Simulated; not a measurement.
Tc under changes of volume

One of the cells (14.297 Å³/atom); the others are scaled copies at fixed shape and fractional positions:

```
Tc
1.0
     2.74000    0.00000    0.00000
    -1.37000    2.37291    0.00000
     0.00000    0.00000    4.39800
Tc
2
Direct
  0.66667 0.33333 0.75000
  0.33333 0.66667 0.25000
```

* Program: an electronic-structure code
* Functional: r2SCAN
* Potentials or basis: all-electron LAPW, scalar-relativistic
* Cutoff: 261 eV (chosen from the basis error)
* Basis error allowed: 0.001 eV/atom
* k mesh: 11 × 11 × 6
* Occupations: fermi-dirac, width 0.05 eV
* Spin: no spin polarisation

```csv
volume (Å³/atom),energy over the lowest point (meV/atom),pressure (GPa)
13.440,?,?
13.726,16.12,11.7
14.011,1.88,4.4
14.297,0.00,-2.1
14.583,9.23,-8.0
14.869,28.37,-13.3
15.155,56.46,-18.0
```

**Question.** What does the run at 13.440 Å³/atom give?

**Answer.** Energy over the lowest point 44.12 meV/atom; pressure 19.9 GPa.

Worked out: A Birch-Murnaghan fit of order 3 (a polynomial in V^(-2/3)) to the other rows has its minimum at 14.20 Å³/atom with B0 = V·E''(V) = 321 GPa and B' = 4.5 at fixed shape and positions, which overstates the stiffness. It gives 44.25 meV/atom at 13.440 Å³/atom, against the run's 44.12, and -dE/dV = 19.9 GPa, against 19.9.

Energies are extrapolated to zero smearing.

The runs don't all hold the same shells in valence.

Timing: 7 timed runs behind this (r2SCAN single point; inputs of 2 atoms) needed 8.9 to 17 s of wall time each (median 14 s), on one thread of Intel Xeon 6975P-C (Granite Rapids). Launch command: `dft run input.yaml --threads 1 --pin off --max-ram 3072MiB --backend cpu --events-out ev --progress --plain --runs-dir out`. The hosts were shared, so the times are rough. The program was a development build.
